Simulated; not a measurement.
A run of the program is set up as follows.

input.yaml

```yaml
crystal:
  lattice:
    - [0.0, 2.8515, 2.8515]
    - [2.8515, 0.0, 2.8515]
    - [2.8515, 2.8515, 0.0]
  atoms:
    - { symbol: "Y", position: [0.5, 0.5, 0.5] }
    - { symbol: Se, position: [0.0, 0.0, 0.0] }
hamiltonian:
  xc: { exchange: pbe, correlation: pbe, exx: { coeff: 0.15, omega: 0.2 } }
  pseudopotentials: { kind: paw }
kpoints:
  mp_grid: { grid: [4, 4, 4] }
scf:
  occupations: { method: fermi_dirac, width: 0.05 }
output:
  forces: true
  stress: true
  eigenvalues: true
  write_density: true
  write_potential: true
  elf: true
  volumetric_format: npy
```

Potentials or basis: built-in PAW.

Command:

```bash
$ dft run input.yaml --threads 2 --pin off --max-ram 5632MiB --backend cpu --events-out ev --progress --plain --runs-dir out
```

Q: What does it give for the pressure?

A: 2.2 GPa.

Q: Estimate the band gap on the k mesh.

A: None (metal or under the smearing width).

Caveat: the k mesh is coarse (spacing up to 0.48 Å⁻¹), so the values aren't converged, least of all with exact exchange; the PAW data sets come from PBE, with cores solved anew for the run's functional, which leaves a small shift of forces and pressure; the thresholds are loose for stress.

Run time: a run of the calculation behind this (2 atoms in its input) took 5.9 s on 2 threads of Intel Xeon 6975P-C (Granite Rapids), with a peak memory of 0.76 GiB. The host was shared, so the time is rough. The program was a development build.
